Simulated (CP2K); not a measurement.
Runs of CP2K 2026.2 on ReSe2. The typed cell holds 12 atoms: a = 6.606 Å, b = 6.720 Å, c = 6.727 Å, α = 91.82°, β = 104.93°, γ = 118.93°. 

```csv
level,cutoff of the non-local correlation (Ry),cutoff radius of the dispersion sum (A),gap on the mesh (eV),pressure (GPa),largest force (eV/Å)
PBE+rVV10,300,-,0.71,(b),3.28
PBE+D4,-,20,0.72,4.7,3.19
PBE,-,-,0.72,8.1,3.18
PBE+D3(BJ)+ATM,-,20,0.72,5.1,3.18
PBE+D3(BJ),-,20,0.72,4.7,3.19
PBE+D3,-,20,0.72,(a),3.19
```

Alike in all rows: task single point; potentials or basis POTENTIAL_UZH Re GTH-PBE-q15, Se GTH-PBE-q6; DZVP-MOLOPT-PBE-GTH basis; no spin polarisation; cell as given; k mesh 4 × 4 × 3; smearing fermi-dirac 0.05 eV.

Question: Estimate the missing entries.

Answer: (a) 5.7; (b) 7.1.

Caveats: spin-orbit coupling is left out, which moves the levels of the heavy elements; an odd mesh through Γ misses points on the zone boundary, where band edges often lie; the basis of atomic orbitals isn't converged, which shifts pressures, moduli and gaps; forces of over 1 eV/Å show positions far from the minimum, so gaps and moduli don't describe the material at rest.

A k mesh can miss the band edges, and the runs leave out spin-orbit coupling on Re, Se.

Cost: 6 timed runs behind this (inputs of 12 atoms) took 72 to 97 s of wall time each (median 74 s), on one thread of AMD EPYC 9R45 (Zen 5). Among them: PBE single point, 72 s; PBE+D3(BJ) single point, 73 s; PBE+D4 single point, 73 s; PBE+D3 single point, 75 s. This isn't a like-for-like benchmark. The hosts were shared with other jobs.
